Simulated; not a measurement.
# Stress against strain in BaTiO3

```xyz
5
Lattice="3.9998 0.0000 0.0000 0.0000 3.9998 0.0000 0.0000 0.0000 4.0180" Properties=species:S:1:pos:R:3 pbc="T T T"
Ba    0.0000    0.0000    0.0000
Ti    1.9999    1.9999    2.0090
O     1.9999    1.9999    0.0000
O     1.9999    0.0000    2.0090
O     0.0000    1.9999    2.0090
```

Atom numbers follow the list: Ba1, Ti2, O3, O4, O5.

The geometry is COD entry 2100860, unchecked; take it as a test cell.

No spin–orbit coupling, which matters for the heavy atoms here.

Theory: DFT, PBEsol, all-electron LAPW, scalar-relativistic.

Numerical set-up: a Γ-centred 7×7×7 k mesh, Fermi–Dirac smearing of 0.03 eV, basis error target 1 meV/atom, no spin polarisation.

The strain is applied along the Cartesian axes of the cell as listed (the other components stay zero). Fractional coordinates are held (clamped ions).

σ is the change of stress from the unstrained cell, whose pressure is -4.58 GPa (positive in compression); in σ tension is positive, so slopes are stress–strain coefficients at that pressure.

Only quantities that a quadratic follows smoothly over the whole series are listed; rougher ones are left out.

| εzz | σzz (GPa) | σxx (GPa) |
| --- | --- | --- |
| -0.0300 | -9.69 | -3.21 |
| -0.0200 | -6.12 | -2.08 |
| 0.0000 | 0.00 | 0.00 |
| 0.0100 | 2.60 | 0.95 |
| 0.0200 | 4.92 | 1.86 |
| 0.0300 | 7.00 | 2.71 |

Question: Fit the series and read off the stiffness at zero strain.

Answer: Least-squares fits y = p0 + p1 x + p2 x² to the rows give σzz (GPa): p1 = 277, p2 = -1500; σxx (GPa): p1 = 98.6, p2 = -270. So C33 = 277 GPa and C13 = 99 GPa, for these axes.

Question: One run, at εzz = -0.0100, is withheld. Predict its row.

Answer: The fits give -2.93, -1.02; the run gave -2.90, -1.01.

Time and hardware: 7 timed runs behind this (inputs of 5 atoms) took 18 to 45 s of wall time each (median 27 s), on 2 threads of Arm Neoverse V2 or Intel Xeon 6975P-C (Granite Rapids). Launch command: `dft run input.yaml --threads 2 --pin off --max-ram 8192MiB --backend cpu --events-out ev --progress --plain --runs-dir out`. The hosts were shared with other jobs. The program was a development build.
